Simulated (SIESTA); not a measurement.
## MnRh in SIESTA: the effect of basis

Crystal: MnRh.

```
Rh Mn
1.0
     3.04400    0.00000    0.00000
     0.00000    3.04400    0.00000
     0.00000    0.00000    3.04400
Rh Mn
1 1
Direct
  0.50000 0.50000 0.50000
  0.00000 0.00000 0.00000
```

Alike in all runs:

| Item | Value |
| --- | --- |
| Program | SIESTA 5.4.2 |
| Task | band structure |
| Functional | PBEsol |
| Potentials or basis | PseudoDojo 0.4 standard (PBEsol files) |
| Grid cutoff | 800 Ry |
| Energy shift | 0.003 Ry |
| k mesh | 9 × 9 × 9 |
| Occupations | fermi-dirac, width 0.05 eV |
| Spin | collinear spin, ferromagnetic start |
| Starting moments | [0.6, 4.0] μB |

```tsv
basis	pressure (GPa)	moment (μB)
SZ	3.4	4.41
SZP	-4.9	4.05
DZ	?	?
DZP	-9.2	4.09
TZP	-9.4	4.09
TZDP	-8.8	4.09
```

Question: What does the run with basis DZ give?

Answer: Pressure -15.2 GPa; moment 4.17 μB.

Caveats: short orbitals over semicore shells can move pressures by several GPa; the basis of atomic orbitals isn't converged, which shifts pressures, moduli and gaps; the basis has no polarisation orbitals (some runs).

Run times: 6 timed runs behind this (PBEsol band structure; inputs of 2 atoms) took 25 s to 3.7 min of wall time each (median 95 s), on one thread of Arm Neoverse V2. Launch command of the longest: `siesta MnRh.fdf > MnRh.out 2>&1`. The hosts were shared with other jobs, which can slow a run.
